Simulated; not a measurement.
# NiTe2: the cell at several levels of theory, part 2 of 2

The system is NiTe2 (CdI2 type), a generated structure that needn't be the ground state.

Plane waves. The steps go on from the part before.

## 3. r2SCAN+rVV10: cell and atoms

It starts from the cell of step 2.

input.yaml

```yaml
crystal:
  lattice:
    - [3.8424735326, 0.0, 0.0]
    - [-1.9212367663, 3.3276796926, 0.0]
    - [0.0, 0.0, 5.116398467]
  atoms:
    - { symbol: Ni, position: [0.0, 0.0, 0.0] }
    - { symbol: Te, position: [0.3333333333, 0.6666666667, 0.2547530153] }
    - { symbol: Te, position: [0.6666666667, 0.3333333333, 0.7452469847] }
kpoints:
  mp_grid: { grid: [12, 12, 4] }
hamiltonian:
  xc: r2scan
  dispersion: rvv10
scf:
  occupations: { method: fermi_dirac, width: 0.02 }
relax:
  f_tol: 0.005
  cell: {}
```

Run with:

```bash
> dft run input.yaml --threads 2 --pin off --max-ram 2211MiB --backend cpu --events-out ev --progress --plain --runs-dir out
```

Standard output:

```text
Warning: RAYON_NUM_THREADS=2 ignored (pool sized by the plan → 2); use --threads N
Engine: dft, aarch64-unknown-linux-gnu
Pseudopotentials: kind: paw
Pseudopotential: Ni, paw, valence charge 18, recommended cutoff 500 eV (meta_gga), Ni.paw
Pseudopotential: Te, paw, valence charge 16, recommended cutoff 500 eV (meta_gga), Te.paw
Functional definition: r2SCAN+rVV10
  parameter k0 = 0.174
  parameter k1 = 0.065
  parameter a1 = 4.9479
  exchange = r2scan_x(k0 = k0, k1 = k1, a1 = a1)
  correlation = r2scan_c + rvv10(11.95, 0.0093)
Crystal: 3 atoms, lattice volume = 65.421 Å³
Basis set: ecut = 500 eV, 1645 PW (Γ), exchange–correlation on 128×128×180 points (64 copies of the dense FFT grid, shifted against one another)
Bands: 30, of which v1, the nominal top of the filled ones, is band 25 counted from 1 (24 counted from 0)
Symmetry: 12 space group operations
Space group: P-3m1 (ITA 164), of the structure as read, at distance tolerance 4.0e-5 Å
k-points: 69 of 576
Non-local potential: Ni, projectors of the file, l = 0: 3, l = 1: 2, l = 2: 3, l = 3: 1
Non-local potential: Te, projectors of the file, l = 0: 2, l = 1: 2, l = 2: 2, l = 3: 2
PAW form: soft (Blöchl's): semilocal exchange-correlation on the pseudo side does not see the compensation charge
rVV10 density: all electrons in the spheres
PAW frozen core: Ni, regenerated for the run's functional (the file was generated under x = pbe(κ = 0.804, μ = 0.2195149727645171), c = pbe(β = 0.06672455060314922))
PAW frozen core: Te, regenerated for the run's functional (the file was generated under x = pbe(κ = 0.804, μ = 0.2195149727645171), c = pbe(β = 0.06672455060314922))
PAW one-centre angular grid: Ni, 590 points (default); XC on 160 Gauss nodes
PAW one-centre angular grid: Te, 590 points (default); XC on 160 Gauss nodes
Initial density: superposition of atomic densities (neutral atoms: chi_scale 0, normalization atom), corrected by the library's trained network
Initial wavefunctions: pseudopotential atomic-orbital guess
Functional: x = r2scan, c = r2scan + rvv10(b = 11.95, C = 0.0093); τ floored in thin density (d = 2e-4 eV/Å³)
SCF iter   1: F=—  HF=-19830.571794 eV  |F-HF|=—  |Δ(HF+E_count)|=         —  Δρ=1.07e-2  dr2=5.85e-2  dr2_τ=4.49e-2  ethr=1.77e-3  ⟨swp⟩=6.8  Hψ=9160  notcnv=0
preconditioner: auto → Kerker (q_TF=auto, 2.609 Å⁻¹)  [metal: Δε(μ)=0.031 eV  Ē_g=8.870 eV  σ=0.020 eV  W_gap=0.36  n_scr=22 (ndim 8)  ℏωp=21.5 eV  f_vac=0.009  D(μ)=1.93/eV (n_scr^D=20)]
SCF iter   2: F=—  HF=-19830.668398 eV  |F-HF|=—  |Δ(HF+E_count)|=   9.66e-2  Δρ=1.47e-2  dr2=1.03e-1  dr2_τ=5.61e-4  ethr=1.17e-4  ⟨swp⟩=3.0  Hψ=4594  notcnv=0  defer=41
SCF iter   3: F=—  HF=-19830.660808 eV  |F-HF|=—  |Δ(HF+E_count)|=   7.59e-3  Δρ=6.47e-3  dr2=1.74e-2  dr2_τ=1.29e-4  ethr=1.17e-4  ⟨swp⟩=2.3  Hψ=2839  notcnv=0  defer=41
SCF iter   4: F=—  HF=-19830.660829 eV  |F-HF|=—  |Δ(HF+E_count)|=   2.09e-5  Δρ=1.60e-3  dr2=1.48e-3  dr2_τ=3.94e-5  ethr=3.48e-5  ⟨swp⟩=2.0  Hψ=2639  notcnv=0  defer=41
SCF iter   5: F=—  HF=-19830.660940 eV  |F-HF|=—  |Δ(HF+E_count)|=   1.11e-4  Δρ=8.70e-4  dr2=5.27e-4  dr2_τ=2.84e-6  ethr=2.96e-6  ⟨swp⟩=1.9  Hψ=2151  notcnv=0  defer=41
SCF iter   6: F=—  HF=-19830.660952 eV  |F-HF|=—  |Δ(HF+E_count)|=   1.28e-5  Δρ=2.98e-4  dr2=4.25e-5  dr2_τ=2.02e-7  ethr=1.05e-6  ⟨swp⟩=2.0  Hψ=2322  notcnv=0  defer=41
SCF iter   7: F=—  HF=-19830.660951 eV  |F-HF|=—  |Δ(HF+E_count)|=   1.20e-6  Δρ=1.61e-4  dr2=1.26e-5  dr2_τ=8.45e-8  ethr=8.49e-8  ⟨swp⟩=1.9  Hψ=2303  notcnv=0  defer=41
SCF iter   8: F=—  HF=-19830.660950 eV  |F-HF|=—  |Δ(HF+E_count)|=   6.66e-7  Δρ=3.83e-5  dr2=7.24e-7  dr2_τ=3.19e-9  ethr=2.51e-8  ⟨swp⟩=2.0  Hψ=2383  notcnv=0  defer=41
SCF iter   9: F=-19830.660950 eV  HF=-19830.660951 eV  |F-HF|=4.91e-8  |Δ(HF+E_count)|=   1.46e-8  Δρ=1.12e-5  dr2=6.76e-8  dr2_τ=4.85e-10  ethr=2.00e-10  ⟨swp⟩=4.0  Hψ=8966  notcnv=0
SCF 1 converged in 9 iterations: F = -19830.660950 eV  dr2 = 6.76e-8
relax step   1: F+E_penalty+E_count = -19830.66095046 eV  Δ(F+E_penalty+E_count) = +0.000e0 eV  max|allowed force component| = 1.085e-1 eV/Å  Δτ_max = 0.0000 Å  P = +1.397 GPa  Ω = 65.421 Å³  (9 SCF iters, dr2 threshold 1.00e-7 eV, accepted)
Crystal: 3 atoms, lattice volume = 71.272 Å³
Basis set: ecut = 500 eV, 1789 PW (Γ), exchange–correlation on 128×128×180 points (64 copies of the dense FFT grid, shifted against one another)
rVV10 density: all electrons in the spheres
Initial density: handed on by an earlier stage of this run
Initial wavefunctions: those handed on with the density
iter 1 solved again at ethr=6.12e-4 eV; its pass at ethr=3.10e-3 eV (dr2=3.06e-1 eV) is discarded
SCF iter   1: F=—  HF=-19829.912269 eV  |F-HF|=—  |Δ(HF+E_count)|=         —  Δρ=1.99e-2  dr2=3.10e-1  dr2_τ=4.12e-1  ethr=6.12e-4  ⟨swp⟩=1.5  Hψ=12606  notcnv=0
preconditioner: auto → LDOS  [metal: Δε(μ)=0.020 eV  Ē_g=8.498 eV  σ=0.020 eV  W_gap=0.24  n_scr=22 (ndim 8)  ℏωp=20.6 eV  f_vac=0.035  D(μ)=2.43/eV (n_scr^D=22)  β→1.0]
SCF iter   2: F=—  HF=-19830.619947 eV  |F-HF|=—  |Δ(HF+E_count)|=   7.08e-1  Δρ=1.10e-2  dr2=6.67e-2  dr2_τ=6.87e-4  ethr=6.12e-4  ⟨swp⟩=3.1  Hψ=3381  notcnv=0
SCF iter   3: F=—  HF=-19830.615305 eV  |F-HF|=—  |Δ(HF+E_count)|=   4.64e-3  Δρ=2.45e-3  dr2=3.65e-3  dr2_τ=1.58e-4  ethr=1.33e-4  ⟨swp⟩=3.7  Hψ=4270  notcnv=0  defer=9
SCF iter   4: F=—  HF=-19830.614923 eV  |F-HF|=—  |Δ(HF+E_count)|=   3.82e-4  Δρ=3.59e-3  dr2=6.31e-3  dr2_τ=2.14e-5  ethr=7.30e-6  ⟨swp⟩=3.0  Hψ=4589  notcnv=0  defer=22
SCF iter   5: F=—  HF=-19830.614370 eV  |F-HF|=—  |Δ(HF+E_count)|=   5.53e-4  Δρ=8.59e-4  dr2=2.72e-4  dr2_τ=3.27e-6  ethr=7.30e-6  ⟨swp⟩=2.1  Hψ=2972  notcnv=0  defer=23
SCF iter   6: F=—  HF=-19830.614374 eV  |F-HF|=—  |Δ(HF+E_count)|=   3.90e-6  Δρ=1.18e-4  dr2=6.95e-6  dr2_τ=4.15e-7  ethr=5.43e-7  ⟨swp⟩=2.3  Hψ=3702  notcnv=0  defer=24
SCF iter   7: F=—  HF=-19830.614377 eV  |F-HF|=—  |Δ(HF+E_count)|=   3.09e-6  Δρ=8.20e-5  dr2=5.03e-6  dr2_τ=4.44e-8  ethr=1.39e-8  ⟨swp⟩=2.0  Hψ=3697  notcnv=0  defer=24
SCF iter   8: F=—  HF=-19830.614377 eV  |F-HF|=—  |Δ(HF+E_count)|=   5.61e-7  Δρ=5.42e-5  dr2=1.38e-6  dr2_τ=1.17e-8  ethr=1.01e-8  ⟨swp⟩=2.0  Hψ=3413  notcnv=0  defer=24
SCF iter   9: F=-19830.614376 eV  HF=-19830.614376 eV  |F-HF|=4.05e-8  |Δ(HF+E_count)|=   7.14e-8  Δρ=7.84e-6  dr2=6.01e-8  dr2_τ=6.72e-10  ethr=6.00e-10  ⟨swp⟩=3.7  Hψ=9450  notcnv=0
SCF 2 converged in 9 iterations: F = -19830.614376 eV  dr2 = 6.01e-8
relax step   2: F+E_penalty+E_count = -19830.61437639 eV  Δ(F+E_penalty+E_count) = +4.657e-2 eV  max|allowed force component| = 5.903e-1 eV/Å  Δτ_max = 0.1320 Å  P = -0.868 GPa  Ω = 71.272 Å³  energy of the carried Pulay correction = -2.065e-3 eV  (9 SCF iters, dr2 threshold 3.00e-7 eV, rejected (line search))
Crystal: 3 atoms, lattice volume = 67.712 Å³
Basis set: ecut = 500 eV, 1693 PW (Γ), exchange–correlation on 128×128×180 points (64 copies of the dense FFT grid, shifted against one another)
rVV10 density: all electrons in the spheres
iter 1 solved again at ethr=4.31e-4 eV; its pass at ethr=3.10e-3 eV (dr2=2.16e-1 eV) is discarded
SCF iter   1: F=—  HF=-19830.590194 eV  |F-HF|=—  |Δ(HF+E_count)|=         —  Δρ=1.64e-2  dr2=2.16e-1  dr2_τ=1.76e-1  ethr=4.31e-4  ⟨swp⟩=1.2  Hψ=10933  notcnv=0
preconditioner: auto → Kerker (q_TF=auto, 2.594 Å⁻¹)  [metal: Δε(μ)=0.023 eV  Ē_g=8.807 eV  σ=0.020 eV  W_gap=0.27  n_scr=22 (ndim 8)  ℏωp=21.2 eV  f_vac=0.009  D(μ)=2.74/eV (n_scr^D=22)]
SCF iter   2: F=—  HF=-19830.717336 eV  |F-HF|=—  |Δ(HF+E_count)|=   1.27e-1  Δρ=3.20e-2  dr2=4.65e-1  dr2_τ=2.54e-3  ethr=4.31e-4  ⟨swp⟩=3.1  Hψ=3516  notcnv=0  recentre
SCF iter   3: F=—  HF=-19830.678069 eV  |F-HF|=—  |Δ(HF+E_count)|=   3.93e-2  Δρ=4.29e-3  dr2=1.85e-2  dr2_τ=1.09e-4  ethr=4.31e-4  ⟨swp⟩=2.6  Hψ=3404  notcnv=0  defer=40
SCF iter   4: F=—  HF=-19830.677123 eV  |F-HF|=—  |Δ(HF+E_count)|=   9.46e-4  Δρ=1.90e-3  dr2=2.80e-3  dr2_τ=7.52e-5  ethr=3.71e-5  ⟨swp⟩=2.5  Hψ=2800  notcnv=0  defer=40
SCF iter   5: F=—  HF=-19830.676879 eV  |F-HF|=—  |Δ(HF+E_count)|=   2.44e-4  Δρ=7.21e-4  dr2=5.22e-4  dr2_τ=8.06e-6  ethr=5.59e-6  ⟨swp⟩=2.0  Hψ=3030  notcnv=0  defer=40
SCF iter   6: F=—  HF=-19830.676812 eV  |F-HF|=—  |Δ(HF+E_count)|=   6.70e-5  Δρ=2.96e-4  dr2=8.53e-5  dr2_τ=7.61e-7  ethr=1.04e-6  ⟨swp⟩=2.0  Hψ=2758  notcnv=0  defer=40
SCF iter   7: F=—  HF=-19830.676835 eV  |F-HF|=—  |Δ(HF+E_count)|=   2.33e-5  Δρ=5.48e-4  dr2=1.75e-4  dr2_τ=6.80e-7  ethr=1.71e-7  ⟨swp⟩=2.0  Hψ=2967  notcnv=0  defer=40
SCF iter   8: F=—  HF=-19830.676815 eV  |F-HF|=—  |Δ(HF+E_count)|=   2.08e-5  Δρ=1.34e-4  dr2=7.94e-6  dr2_τ=3.71e-8  ethr=1.71e-7  ⟨swp⟩=2.0  Hψ=2392  notcnv=0  defer=40
SCF iter   9: F=—  HF=-19830.676812 eV  |F-HF|=—  |Δ(HF+E_count)|=   3.11e-6  Δρ=6.43e-5  dr2=1.79e-6  dr2_τ=7.72e-9  ethr=1.59e-8  ⟨swp⟩=1.1  Hψ=2040  notcnv=0  defer=40
SCF iter  10: F=—  HF=-19830.676812 eV  |F-HF|=—  |Δ(HF+E_count)|=   3.28e-7  Δρ=2.53e-5  dr2=3.80e-7  dr2_τ=2.19e-9  ethr=3.57e-9  ⟨swp⟩=2.0  Hψ=2750  notcnv=0  defer=40
SCF iter  11: F=—  HF=-19830.676812 eV  |F-HF|=—  |Δ(HF+E_count)|=   2.47e-8  Δρ=1.27e-5  dr2=1.05e-7  dr2_τ=5.28e-10  ethr=7.59e-10  ⟨swp⟩=1.2  Hψ=2044  notcnv=0  defer=40
SCF iter  12: F=—  HF=-19830.676812 eV  |F-HF|=—  |Δ(HF+E_count)|=   6.71e-9  Δρ=1.97e-6  dr2=2.31e-9  dr2_τ=7.79e-12  ethr=2.10e-10  ⟨swp⟩=1.1  Hψ=2037  notcnv=0  defer=40
SCF iter  13: F=-19830.676812 eV  HF=-19830.676812 eV  |F-HF|=7.28e-12  |Δ(HF+E_count)|=  2.40e-10  Δρ=2.11e-7  dr2=2.70e-11  dr2_τ=4.03e-13  ethr=1.00e-12  ⟨swp⟩=5.9  Hψ=13125  notcnv=0
SCF 3 converged in 13 iterations: F = -19830.676812 eV  dr2 = 2.70e-11
relax step   3: F+E_penalty+E_count = -19830.67681192 eV  Δ(F+E_penalty+E_count) = -1.586e-2 eV  max|allowed force component| = 1.064e-5 eV/Å  Δτ_max = 0.0408 Å  P = -0.155 GPa  Ω = 67.712 Å³  energy of the carried Pulay correction = -8.301e-4 eV  (13 SCF iters, accepted)
[... 12 lines left out ...]
relax step   4: F+E_penalty+E_count = -19830.67793852 eV  Δ(F+E_penalty+E_count) = -1.127e-3 eV  max|allowed force component| = 8.129e-3 eV/Å  Δτ_max = 0.0045 Å  P = -0.117 GPa  Ω = 67.875 Å³  energy of the carried Pulay correction = -8.881e-4 eV  (7 SCF iters, dr2 threshold 3.00e-7 eV, accepted)
[... 13 lines left out ...]
relax step   5: F+E_penalty+E_count = -19830.67863691 eV  Δ(F+E_penalty+E_count) = -6.984e-4 eV  max|allowed force component| = 6.460e-3 eV/Å  Δτ_max = 0.0017 Å  P = -0.071 GPa  Ω = 67.973 Å³  energy of the carried Pulay correction = -9.228e-4 eV  (7 SCF iters, dr2 threshold 2.12e-7 eV, accepted)
[... 9 lines left out ...]
relax step   6: F+E_penalty+E_count = -19830.67868807 eV  Δ(F+E_penalty+E_count) = -5.116e-5 eV  max|allowed force component| = 2.764e-3 eV/Å  Δτ_max = 0.0012 Å  P = +0.033 GPa  Ω = 67.946 Å³  energy of the carried Pulay correction = -9.133e-4 eV  (4 SCF iters, dr2 threshold 2.80e-8 eV, accepted)
[... 14 lines left out ...]
relax step   7: F+E_penalty+E_count = -19830.67978111 eV  Δ(F+E_penalty+E_count) = -1.093e-3 eV  max|allowed force component| = 2.750e-3 eV/Å  Δτ_max = 0.0000 Å  P = +0.045 GPa  Ω = 67.946 Å³  stress off target by 5.18e-2 GPa  SCF on the basis re-selected at this cell (its energy is not comparable with the rows above)  (9 SCF iters)
[... 11 lines left out ...]
relax step   8: F+E_penalty+E_count = -19830.67977201 eV  Δ(F+E_penalty+E_count) = +9.104e-6 eV  max|allowed force component| = 2.976e-5 eV/Å  Δτ_max = 0.0004 Å  P = +0.006 GPa  Ω = 67.993 Å³  energy of the carried Pulay correction = -1.638e-5 eV  (5 SCF iters, dr2 threshold 6.71e-9 eV, accepted)
rVV10 density: all electrons in the spheres
iter 1 solved again at ethr=8.35e-8 eV; its pass at ethr=3.10e-3 eV (dr2=4.18e-5 eV) is discarded
SCF iter   1: F=—  HF=-19830.679789 eV  |F-HF|=—  |Δ(HF+E_count)|=         —  Δρ=4.85e-6  dr2=9.17e-9  dr2_τ=7.59e-10  ethr=8.35e-8  ⟨swp⟩=3.8  Hψ=15308  notcnv=0
eigensolver tolerance schedule: the retry pair's looser diagonalisation over-reported the residual by 4552.42 of it (diagonalisation noise at 0.14 of the residual, at the tolerance the schedule requests for it); recorded, not acted on — ethr = c·dr2/N_el stays at c = 1.0e-1
preconditioner: auto → LDOS  [metal: Δε(μ)=0.006 eV  Ē_g=8.749 eV  σ=0.020 eV  W_gap=0.07  n_scr=22 (ndim 8)  ℏωp=21.1 eV  f_vac=0.014  D(μ)=3.74/eV (n_scr^D=34)  β→1.0]
SCF iter   2: F=—  HF=-19830.679788 eV  |F-HF|=—  |Δ(HF+E_count)|=   1.53e-7  Δρ=2.81e-6  dr2=7.91e-9  dr2_τ=1.05e-10  ethr=1.83e-11  ⟨swp⟩=3.0  Hψ=4720  notcnv=0
SCF iter   3: F=—  HF=-19830.679788 eV  |F-HF|=—  |Δ(HF+E_count)|=  1.82e-10  Δρ=4.06e-6  dr2=9.32e-9  dr2_τ=2.94e-11  ethr=1.58e-11  ⟨swp⟩=2.7  Hψ=3480  notcnv=0
SCF iter   4: F=—  HF=-19830.679788 eV  |F-HF|=—  |Δ(HF+E_count)|=  3.97e-10  Δρ=2.54e-6  dr2=4.18e-9  dr2_τ=2.08e-11  ethr=1.58e-11  ⟨swp⟩=1.0  Hψ=2070  notcnv=0
SCF iter   5: F=—  HF=-19830.679788 eV  |F-HF|=—  |Δ(HF+E_count)|=  2.07e-10  Δρ=7.44e-7  dr2=2.89e-10  dr2_τ=1.91e-12  ethr=8.36e-12  ⟨swp⟩=1.0  Hψ=2070  notcnv=0
SCF iter   6: F=-19830.679788 eV  HF=-19830.679788 eV  |F-HF|=3.64e-12  |Δ(HF+E_count)|=  3.27e-11  Δρ=1.51e-7  dr2=1.92e-11  dr2_τ=1.56e-13  ethr=1.00e-12  ⟨swp⟩=5.4  Hψ=10529  notcnv=0
SCF 9 converged in 6 iterations: F = -19830.679788 eV  dr2 = 1.92e-11
relax step   9: F+E_penalty+E_count = -19830.67978840 eV  Δ(F+E_penalty+E_count) = -1.639e-5 eV  max|allowed force component| = 3.645e-6 eV/Å  Δτ_max = 0.0000 Å  P = +0.006 GPa  Ω = 67.993 Å³  stress off target by 7.66e-3 GPa  SCF on the basis re-selected at this cell (its energy is not comparable with the rows above)  (6 SCF iters)
basis re-selected at this cell: Δ(F+E_penalty+E_count) = -1.639e-5 eV, ΔP = +0.000 GPa vs the last step (what re-selecting the basis moved, of the pressure what is left beyond the Pulay correction that the steps carried, after the strain that the cell walked since its last selection, with what the two solves' SCF thresholds leave and, on support functions, any second-order correction that the steps lacked; it is no measure of the basis error at this ecutwfc). This SCF's stress stands 7.66e-3 GPa from its target on what of the cell is left free (relax.cell.stress_tol is 5.00e-2 GPa) and its largest allowed force component is 3.64e-6 eV/Å (relax.f_tol is 5.00e-3 eV/Å): within both
SCF converged after 6 iterations
Free energy (F): -19830.679788 eV
Harris-Foulkes:  -19830.679788 eV  (|F-HF|=3.64e-12)
Internal energy: -19830.675488 eV  (E = F + TS)
E sigma→0 (E₀):  -19830.677638 eV
Entropy (-TS):   -0.004300 eV (-1.433 meV/atom)
Fermi energy:    12.309282 eV
--- Per-component energies (eV) ---
  E_band       = -864.820625
  E_kinetic    = 645.363408
  E_local      = -7089.610462  (includes V_loc(G=0)·N_el)
  E_nonlocal   = 21.803037
  E_hartree    = 3611.884998
  E_xc         = -304.638572
  E_vxc        = -339.814529  (∫ρ·V_xc dr)
  E_paw        = -11019.939602  (= ΣΔE_a)
  E_vpaw       = -1348.539562  (= ΣTr[D̂ρ^β])
  E_aug_tail   = 0.000234  (compensation charges beyond the density's cutoff)
  E_vtau       = 22.207621  (kinetic-family band-sum trace: ∫τ·v_τ [+ j·A + Jᵃ·Aᵃ] dr)
  E_ewald      = -5695.808171
  E_core_change = 0.269642  (= ΣΔE_core)
  E_smearing   = -0.004300  (= −TS)
  E_closure    = -0.000000  (closes the sum)
  Σ components = -19830.679788   (vs F -19830.679788, Δ=0.00e0)
--- Forces (eV/Å), atoms counted from 1 ---
  atom   1  Ni     0.00000000     0.00000000     0.00000000
  atom   2  Te     0.00000000     0.00000000     0.00000364
  atom   3  Te     0.00000000    -0.00000000    -0.00000364
  max |Σ_I F_I| component: 5.78e-19 eV/Å
--- Stress (GPa, compression-positive) ---
        0.005814       0.000000      -0.000000
        0.000000       0.005814       0.000000
       -0.000000       0.000000       0.007658
  P = ⅓ Tr σ = 0.0064 GPa (0.064 kbar)
--- Relaxed structure (7 steps of the walk, 6 accepted, 2 SCFs on fresh bases) ---
  F+E_penalty+E_count = -19830.67978840 eV   max|allowed force component| = 3.645e-6 eV/Å   (the final SCF, on the basis selected at the relaxed cell)
  cell:  # Å, volume = 67.9926 Å³
    - [3.844149174080768, -1.8365909921760845e-34, 0.0]
    - [-1.922074587040384, 3.3291308406909135, -9.543206733516938e-34]
    - [3.260653589293134e-33, -1.0597124165202692e-33, 5.3128833866922225]
  atoms:
    - { symbol: Ni, position: [-2.338211326009394e-34, -1.3062305539921631e-35, -5.881609021491124e-36] }
    - { symbol: Te, position: [0.33333333333333337, 0.6666666666666667, 0.24526165883242174] }
    - { symbol: Te, position: [0.6666666666666665, 0.33333333333333337, 0.7547383411675782] }
```

Wall time 2.9 min (2 threads of Arm Neoverse N1, shared host); peak memory 0.68 GiB.

Step by step:

| step | energy change (meV/atom) | largest force (eV/Å) | pressure (GPa) | volume (Å³/atom) |
| --- | --- | --- | --- | --- |
| 1 | 0.0 | 0.1085 | 1.40 | 21.807 |
| 2* | 15.5 | 0.5903 | -0.87 | 23.757 |
| 3 | -5.3 | 0.0000 | -0.16 | 22.571 |
| 4 | -5.7 | 0.0081 | -0.12 | 22.625 |
| 5 | -5.9 | 0.0065 | -0.07 | 22.658 |
| 6 | -5.9 | 0.0028 | 0.03 | 22.649 |
| 7 | -6.3 | 0.0027 | 0.05 | 22.649 |
| 8 | -6.3 | 0.0000 | 0.01 | 22.664 |
| 9 | -6.3 | 0.0000 | 0.01 | 22.664 |

A star marks a trial step that the optimiser took back.

Step 7 solves the same cell on a plane-wave basis chosen anew, so the energy can jump there without a move.

The table lists every geometry solved, with passes on a fresh basis, whose energies don't compare exactly with the rows above.

|  | before | after | change |
| --- | --- | --- | --- |
| a (Å) | 3.842 | 3.844 | +0.04 % |
| c (Å) | 5.116 | 5.313 | +3.84 % |
| volume (Å³/atom) | 21.807 | 22.664 | +3.93 % |
| shortest distance (Å) | 2.573 | 2.574 | +0.03 % |
| space group | P-3m1 | P-3m1 | same |

## 4. The cells side by side

What follows sums up all 2 parts.

| level | a (Å) | c (Å) | volume (Å³/atom) | space group | SCF geometries |
| --- | --- | --- | --- | --- | --- |
| PBE-D3(BJ) | 3.842 | 5.116 | 21.807 | P-3m1 | 11 |
| r2SCAN+rVV10 | 3.844 | 5.313 | 22.664 | P-3m1 | 9 |

In words: The first relaxation changed the volume by -22.7 % from the start. PBE-D3(BJ) gives the smallest cell and r2SCAN+rVV10 the largest; they differ by 3.9 % in volume, a mean of 1.3 % in length. A measured a is 3.855 Å (300 K; powder; “Topological Type-II Dirac Fermions Approaching the Fermi Level in a Transition Metal Dichalcogenide NiTe2”, 2018, arxiv:1808.07610); the misses are PBE-D3(BJ) -0.3 %, r2SCAN+rVV10 -0.3 %. The calculation is for a static lattice, without the thermal expansion and zero-point motion that a measured cell holds. The meshes differ: PBE-D3(BJ) 6×6×4, r2SCAN+rVV10 12×12×4.
